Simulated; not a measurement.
## Zone-centre phonons of CsI at 20 GPa: input and output

Theory: DFT LDA, scalar-relativistic, plane waves, PAW.

It can be run as:
```bash
dft run input.yaml --threads 1 --pin off --backend cpu --events-out ev --progress --plain --runs-dir out  # memory cap (--max-ram) not shown
```

Input (bare energies are in eV):
```yaml
crystal:
  lattice:
    - [0.0, 3.2010692386, 3.2010692386]
    - [3.2010692386, 0.0, 3.2010692386]
    - [3.2010692386, 3.2010692386, 0.0]
  atoms:
    - { symbol: Cs, position: [0.0, 0.0, 0.0] }
    - { symbol: I, position: [0.5, 0.5, 0.5] }
basis:
  ecutwfc: 420
kpoints:
  mp_grid: { grid: [6, 6, 6] }
hamiltonian:
  xc: lda
scf:
  occupations: { method: fixed }
output:
  eigenvalues: true
phonons:
  method: dfpt
  dielectric: true
  rigid_motions: translations
  eigenvectors: true
```

The end of the output:
```
--- Phonons (Γ-DFPT): 2 representative perturbations + reference, on 30 of 216 k-points (Σ response iterations 6) ---
  k mesh reduced under 8 symmetry operations, with k and −k counted as one. Each operation leaves every solved perturbation unchanged. A smaller set is not considered because the run solves the response ...
  ASR residual: 7.807e-5 → 0.000e0 eV/Å²; symmetrization residual: 1.157e-5 eV/Å²
  ASR residual per site (eV/Å²): 4.60e-5 7.81e-5
  Γ frequencies (cm⁻¹): 0.00 0.00 0.00 155.21 155.21 155.21
  ε∞ (high-frequency dielectric tensor):
        4.473771     0.000000    -0.000000
        0.000000     4.473771     0.000000
       -0.000000     0.000000     4.473771
  ε⁰ (static dielectric tensor: ions relaxed, cell fixed):
        5.204628    -0.000000    -0.000000
       -0.000000     5.204628    -0.000000
       -0.000000    -0.000000     5.204628
  ε⁰ − ε∞ (ionic part):
        0.730857    -0.000000    -0.000000
       -0.000000     0.730857    -0.000000
       -0.000000    -0.000000     0.730857
  softest optical mode at Γ: 155.21 cm⁻¹; the repairs (sum rule, projections) moved no ω² at Γ by more than (0.56 cm⁻¹)²
  Born effective charges Z* (e; rows j = field, columns β = displacement):
    site 0:
         1.23445   -0.00000   -0.00000
         0.00000    1.23445    0.00000
        -0.00000    0.00000    1.23445
    site 1:
        -1.23445    0.00000    0.00000
        -0.00000   -1.23445   -0.00000
         0.00000   -0.00000   -1.23445
  Z* charge neutrality: 2.647e-3 e pre-enforcement
  solved inside a basis spanned on kpoints, on 6×6×6 k-points, its susceptibility summed on 10×10×10: ε∞ is read to err by 1.2e-2, Z* by 1.9e-2 e (field_mesh: kpoints solves on kpoints); Z* is corrected for ...
  optical modes at Γ without the LO–TO term, one row a degenerate level:
      ω (cm⁻¹) modes IR ((D/Å)²/amu)
        155.21      3             1.6247
  optical modes at Γ + LO–TO along q̂ = [1.0000, 0.0000, 0.0000]:
      ω (cm⁻¹) modes IR ((D/Å)²/amu)
        155.21      2             1.0831
        167.41      1             0.5416
  optical modes at Γ + LO–TO along q̂ = [0.0000, 1.0000, 0.0000]:
      ω (cm⁻¹) modes IR ((D/Å)²/amu)
        155.21      2             1.0831
        167.41      1             0.5416
  optical modes at Γ + LO–TO along q̂ = [0.0000, 0.0000, 1.0000]:
      ω (cm⁻¹) modes IR ((D/Å)²/amu)
        155.21      2             1.0831
        167.41      1             0.5416
```

Spin–orbit coupling is left out, which matters for heavy elements. Other phases may be more stable at this pressure.

This rock-salt form isn't the usual stable structure of the compound at low pressure.

Timing: the LDA phonon run behind this took 42 s of wall time on one thread (processor not recorded). The program was a development build.
